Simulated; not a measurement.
**SnS with a defect (Se on an S site): a single-point run**

Wanted: field gradients for SnS with a defect (Se on an S site).

Program: an electronic-structure code. Level of theory: DFT, PBE, plane-wave PAW, default files, scalar-relativistic. These are calculated values, not measurements.

## (1) Starting point

The structure is cubic, space group Fm-3m (No. 225). The conventional cell has a = 17.400 Å, b = 17.400 Å, c = 17.400 Å, α = 90.00°, β = 90.00°, γ = 90.00°. Around Sn (site symmetry 3m) lie 6 S at 2.90 Å. Sn (site symmetry 4mm) has 5 S at 2.90 Å and 1 Se at 2.90 Å as nearest neighbours. Sn (site symmetry mm2) is surrounded by 6 S at 2.90 Å. Around Sn (site symmetry m-3m) lie 6 S at 2.90 Å. Se (site symmetry m-3m) has 6 Sn at 2.90 Å as nearest neighbours. S (site symmetry mm2) is surrounded by 6 Sn at 2.90 Å. Around S (site symmetry 3m) lie 6 Sn at 2.90 Å. S (site symmetry 4mm) is surrounded by 6 Sn at 2.90 Å.

Structure file:

```cif
data_structure
_symmetry_space_group_name_H-M 'Fm-3m'
_symmetry_Int_Tables_number 225
_cell_length_a 17.4000
_cell_length_b 17.4000
_cell_length_c 17.4000
_cell_angle_alpha 90.000
_cell_angle_beta 90.000
_cell_angle_gamma 90.000
_cell_volume 5268.02
loop_
_atom_site_label
_atom_site_type_symbol
_atom_site_symmetry_multiplicity
_atom_site_Wyckoff_symbol
_atom_site_fract_x
_atom_site_fract_y
_atom_site_fract_z
_atom_site_occupancy
Sn1 Sn 32 f 0.16667 0.66667 0.66667 1
Sn2 Sn 24 e 0.50000 0.00000 0.66667 1
Sn3 Sn 48 i 0.50000 0.83333 0.83333 1
Sn4 Sn 4 b 0.50000 0.00000 0.00000 1
Se1 Se 4 a 0.00000 0.00000 0.00000 1
S1 S 48 h 0.16667 0.16667 0.00000 1
S2 S 32 f 0.83333 0.16667 0.66667 1
S3 S 24 e 0.50000 0.00000 0.83333 1
```

## (2) The calculation

Contents of input.yaml:

```yaml
crystal:
  lattice:
    - [0.0, 8.7, 8.7]
    - [8.7, 0.0, 8.7]
    - [8.7, 8.7, 0.0]
  atoms:
    - { symbol: Sn, position: [0.1666666667, 0.1666666667, 0.1666666667] }
    - { symbol: Sn, position: [0.1666666667, 0.1666666667, 0.5] }
    - { symbol: Sn, position: [0.1666666667, 0.1666666667, 0.8333333333] }
    - { symbol: Sn, position: [0.1666666667, 0.5, 0.1666666667] }
    - { symbol: Sn, position: [0.1666666667, 0.5, 0.5] }
    - { symbol: Sn, position: [0.1666666667, 0.5, 0.8333333333] }
    - { symbol: Sn, position: [0.1666666667, 0.8333333333, 0.1666666667] }
    - { symbol: Sn, position: [0.1666666667, 0.8333333333, 0.5] }
    - { symbol: Sn, position: [0.1666666667, 0.8333333333, 0.8333333333] }
    - { symbol: Sn, position: [0.5, 0.1666666667, 0.1666666667] }
    - { symbol: Sn, position: [0.5, 0.1666666667, 0.5] }
    - { symbol: Sn, position: [0.5, 0.1666666667, 0.8333333333] }
    - { symbol: Sn, position: [0.5, 0.5, 0.1666666667] }
    - { symbol: Sn, position: [0.5, 0.5, 0.5] }
    - { symbol: Sn, position: [0.5, 0.5, 0.8333333333] }
    - { symbol: Sn, position: [0.5, 0.8333333333, 0.1666666667] }
    - { symbol: Sn, position: [0.5, 0.8333333333, 0.5] }
    - { symbol: Sn, position: [0.5, 0.8333333333, 0.8333333333] }
    - { symbol: Sn, position: [0.8333333333, 0.1666666667, 0.1666666667] }
    - { symbol: Sn, position: [0.8333333333, 0.1666666667, 0.5] }
    - { symbol: Sn, position: [0.8333333333, 0.1666666667, 0.8333333333] }
    - { symbol: Sn, position: [0.8333333333, 0.5, 0.1666666667] }
    - { symbol: Sn, position: [0.8333333333, 0.5, 0.5] }
    - { symbol: Sn, position: [0.8333333333, 0.5, 0.8333333333] }
    - { symbol: Sn, position: [0.8333333333, 0.8333333333, 0.1666666667] }
    - { symbol: Sn, position: [0.8333333333, 0.8333333333, 0.5] }
    - { symbol: Sn, position: [0.8333333333, 0.8333333333, 0.8333333333] }
    - { symbol: Se, position: [0.0, 0.0, 0.0] }
    - { symbol: S, position: [0.0, 0.0, 0.3333333333] }
    - { symbol: S, position: [0.0, 0.0, 0.6666666667] }
    - { symbol: S, position: [0.0, 0.3333333333, 0.0] }
    - { symbol: S, position: [0.0, 0.3333333333, 0.3333333333] }
    - { symbol: S, position: [0.0, 0.3333333333, 0.6666666667] }
    - { symbol: S, position: [0.0, 0.6666666667, 0.0] }
    - { symbol: S, position: [0.0, 0.6666666667, 0.3333333333] }
    - { symbol: S, position: [0.0, 0.6666666667, 0.6666666667] }
    - { symbol: S, position: [0.3333333333, 0.0, 0.0] }
    - { symbol: S, position: [0.3333333333, 0.0, 0.3333333333] }
    - { symbol: S, position: [0.3333333333, 0.0, 0.6666666667] }
    - { symbol: S, position: [0.3333333333, 0.3333333333, 0.0] }
    - { symbol: S, position: [0.3333333333, 0.3333333333, 0.3333333333] }
    - { symbol: S, position: [0.3333333333, 0.3333333333, 0.6666666667] }
    - { symbol: S, position: [0.3333333333, 0.6666666667, 0.0] }
    - { symbol: S, position: [0.3333333333, 0.6666666667, 0.3333333333] }
    - { symbol: S, position: [0.3333333333, 0.6666666667, 0.6666666667] }
    - { symbol: S, position: [0.6666666667, 0.0, 0.0] }
    - { symbol: S, position: [0.6666666667, 0.0, 0.3333333333] }
    - { symbol: S, position: [0.6666666667, 0.0, 0.6666666667] }
    - { symbol: S, position: [0.6666666667, 0.3333333333, 0.0] }
    - { symbol: S, position: [0.6666666667, 0.3333333333, 0.3333333333] }
    - { symbol: S, position: [0.6666666667, 0.3333333333, 0.6666666667] }
    - { symbol: S, position: [0.6666666667, 0.6666666667, 0.0] }
    - { symbol: S, position: [0.6666666667, 0.6666666667, 0.3333333333] }
    - { symbol: S, position: [0.6666666667, 0.6666666667, 0.6666666667] }
kpoints:
  mp_grid: { grid: [2, 2, 2] }
scf:
  occupations: { method: fermi_dirac, width: 2.0 }
  max_iter: 60
hamiltonian:
  xc: pbe
  pseudopotentials: { kind: paw }
output:
  forces: true
  stress: true
  populations: true
  efg:
    quadrupole_moments_barn: { Sn: -0.132, S: -0.0694 }
    contact_densities: true
```

Run with:

```bash
> dft run input.yaml --threads 4 --pin off --max-ram 8192MiB --backend cpu --events-out ev --progress --plain --runs-dir out
```

What it wrote, cut to the lines that bear on the results:

```text
Warning: RAYON_NUM_THREADS=4 ignored (pool sized by the plan → 4); use --threads N
band count auto-derived: 911 (N_el = 550.0; filled up to band 275; 330 by the electrons, moments and atoms)
Sn: output.efg is read without spin–orbit coupling, which moves field gradients at and beside such atoms by some per cent and up to a factor of two; PAW files take it under magnetization.noncollinear and magnetization.spin_orbit
[...]
Pseudopotentials: kind: paw
Pseudopotential: Sn, paw, valence charge 14, recommended cutoff 420 eV (normal), Sn.paw
Pseudopotential: Se, paw, valence charge 16, recommended cutoff 420 eV (normal), Se.paw
Pseudopotential: S, paw, valence charge 6, recommended cutoff 420 eV (normal), S.paw
Functional definition: PBE
[...]
Crystal: 54 atoms, lattice volume = 1317.006 Å³
Basis set: ecut = 420 eV, 25821 PW (Γ), exchange–correlation on 180×180×180 points (8 copies of the dense FFT grid, shifted against one another)
Bands: 911, of which v1, the nominal top of the filled ones, is band 275 counted from 1 (274 counted from 0)
Symmetry: 48 space group operations
Space group: Fm-3m (ITA 225), of the structure as read, at distance tolerance 1.1e-4 Å
k-points: 3 of 8
[...]
SCF iter   1: F=—  HF=-191761.254564 eV  |F-HF|=—  |Δ(HF+E_count)|=         —  Δρ=2.10e-2  dr2=1.20e1  ethr=1.77e-3  ⟨swp⟩=13.7  Hψ=20156  notcnv=0
[...]
            electrostatic potential = -1634.187206 V   contact ρ = 19777.008468 e/Å³
[...]
            electrostatic potential = -1634.186909 V   contact ρ = 19777.002518 e/Å³
--- Band table (eV) ---
[...]
--- Löwdin populations: 54 sites ---
  site symbol       q [e]
     0     Sn     13.7489
     1     Sn     13.7489
     2     Sn     13.7636
     3     Sn     13.7489
     4     Sn     13.7484
     5     Sn     13.7484
     6     Sn     13.7636
     7     Sn     13.7484
     8     Sn     13.7636
     9     Sn     13.7489
    10     Sn     13.7484
    11     Sn     13.7484
    12     Sn     13.7484
    13     Sn     13.7483
    14     Sn     13.7484
    15     Sn     13.7484
    16     Sn     13.7484
    17     Sn     13.7489
    18     Sn     13.7636
    19     Sn     13.7484
    20     Sn     13.7636
    21     Sn     13.7484
    22     Sn     13.7484
    23     Sn     13.7489
    24     Sn     13.7636
    25     Sn     13.7489
    26     Sn     13.7489
    27     Se     15.8504
    28      S      5.9729
    29      S      5.9729
    30      S      5.9729
    31      S      5.9719
    32      S      5.9729
    33      S      5.9729
    34      S      5.9729
    35      S      5.9719
    36      S      5.9729
    37      S      5.9719
    38      S      5.9729
    39      S      5.9719
    40      S      5.9719
    41      S      5.9715
    42      S      5.9729
    43      S      5.9715
    44      S      5.9715
    45      S      5.9729
    46      S      5.9729
    47      S      5.9719
    48      S      5.9729
    49      S      5.9715
    50      S      5.9715
    51      S      5.9719
    52      S      5.9715
    53      S      5.9719
  spilling = 0.013760 (of n_electrons = 550.000000)
```

Run time: 78 s. Hardware: 4 threads of Intel Xeon 6975P-C (Granite Rapids), shared host; peak memory 5.5 GiB.

## (3) Can this be trusted?

This run ends as converged, with warnings (gradients without spin orbit, slots ram shed). Convergence says nothing about whether the input makes sense.

The suspect setting: scf.occupations.width is 2.0. A smearing of this width stands for electrons at many thousands of kelvin; it empties bonding states and fills antibonding ones. A Fermi-Dirac width of 2 eV is an electron temperature of 23200 K.

Run again and compare: set scf.occupations.width to 0.01.

## (4) Second run, to compare

Besides the cure, the input differs in scf.max_iter, output requests.

Changes to input.yaml since step 2:

```diff
@@ -63,4 +63,3 @@
 scf:
-  occupations: { method: fermi_dirac, width: 2.0 }
-  max_iter: 60
+  occupations: { method: fermi_dirac, width: 0.01 }
 hamiltonian:
@@ -75 +74,5 @@
     contact_densities: true
+  write_density: true
+  write_potential: true
+  elf: true
+  volumetric_format: npy
```

Run with:

```bash
> dft run input.yaml --threads 4 --pin off --max-ram 8192MiB --backend cpu --events-out ev --progress --plain --runs-dir out
```

The main lines of its log:

```text
[...]
Basis set: ecut = 420 eV, 25821 PW (Γ), exchange–correlation on 180×180×180 points (8 copies of the dense FFT grid, shifted against one another)
[...]
k-points: 3 of 8
[...]
SCF iter   1: F=—  HF=-191598.958190 eV  |F-HF|=—  |Δ(HF+E_count)|=         —  Δρ=8.51e-4  dr2=9.96e-3  ethr=1.77e-3  ⟨swp⟩=6.3  Hψ=3846  notcnv=0  defer=7
preconditioner: auto → Resta (q_TF=auto, 2.359 Å⁻¹)  ε∞=3.2  [insulator: Δε(μ)=0.650 eV  Ē_g=16.178 eV  σ=0.010 eV  W_gap=1.00  n_scr=282 (ndim 8)  ℏωp=23.8 eV  f_vac=0.000  D(μ)=0.00/eV (n_scr^D=0)  ε∞_Penn≈3.2]
SCF iter   2: F=—  HF=-191598.936004 eV  |F-HF|=—  |Δ(HF+E_count)|=   2.22e-2  Δρ=3.34e-4  dr2=1.38e-3  ethr=1.81e-6  ⟨swp⟩=2.7  Hψ=2018  notcnv=0  defer=138
[...]
SCF iter   6: F=—  HF=-191598.937331 eV  |F-HF|=—  |Δ(HF+E_count)|=   2.63e-6  Δρ=4.91e-6  dr2=4.01e-7  ethr=4.53e-9  ⟨swp⟩=2.0  Hψ=1677  notcnv=0  defer=138
SCF iter   7: F=-191598.937331 eV  HF=-191598.937331 eV  |F-HF|=1.60e-8  |Δ(HF+E_count)|=   2.16e-7  Δρ=2.30e-6  dr2=7.98e-8  ethr=1.82e-11  ⟨swp⟩=15.7  Hψ=8369  notcnv=0
[...]
SCF converged after 7 iterations
Free energy (F): -191598.937331 eV
[...]
E sigma→0 (E₀):  -191598.937331 eV
Fermi energy:    9.071140 eV
[...]
  P = ⅓ Tr σ = 1.1953 GPa (11.953 kbar)
[...]
```

Wall time 25 s (4 threads of Intel Xeon 6975P-C (Granite Rapids), shared host); peak memory 6.1 GiB.

The printed gradients, by site:

```
site              atoms  distance from the defect (Å)  V_zz (10²¹ V/m²)     η     C_Q (MHz)
  Se                 28                          0.00              0.00     –             –
 Sn3     3, 7, 9, 19, …                          2.90             -2.01  0.00             –
 S29  29, 30, 31, 33, …                          4.10             0.047  0.65  -0.079 (³³S)
 Sn1     1, 2, 4, 10, …                          5.02            -0.014  0.00             –
 S42  42, 44, 45, 50, …                          5.80             0.025  0.00  -0.041 (³³S)
 Sn5     5, 6, 8, 11, …                          6.48             0.036  0.25             –
 S32  32, 36, 38, 40, …                          7.10            -0.004  0.00   0.007 (³³S)
Sn14                 14                          8.70              0.00     –             –
```

V_zz is the principal component of the electric field gradient with the largest magnitude, η = (V_xx − V_yy)/V_zz and C_Q = eQV_zz/h. Nuclear quadrupole moments: year-2017 set (Pyykkö). A dash under C_Q marks elements without a common quadrupolar isotope.

```
       run     ending          energy change  pressure (GPa)  gap (eV)  force (eV/Å)  cycles  time
 first try  converged  +320.2 meV/atom (σ→0)            13.6      0.48          0.34       9  78 s
second try  converged                      0             1.2      0.64          0.35       7  25 s
```

## (5) What came out

| quantity | value |
| --- | --- |
| first try | converged, 9 SCF cycles |
| fault in the input | smearing far too wide |
| second try | converged, 7 SCF cycles |
| energy (zero set by the potentials) | -191598.9373 eV |
| pressure | 1.20 GPa |
| gap on the mesh | 0.64 eV |
| largest force | 0.352 eV/Å |
| largest V_zz in size | 2.01 × 10²¹ V/m² at Sn3 |

**Reading.** Both runs converge, but the first lies +320.2 meV/atom from the second (σ→0 energies, a poor extrapolation at such a width); on mending, the pressure goes from 13.6 to 1.2 GPa, the gap on the mesh goes from 0.48 to 0.64 eV. The second, on usual settings, is the one to trust of the two, though its own convergence isn't tested here. The largest force in the second run is 0.352 eV/Å, so the atoms are not at their relaxed places.

The gaps are Kohn-Sham values of a semilocal functional, not quasiparticle or optical gaps. Such gaps usually fall short of the measured ones.
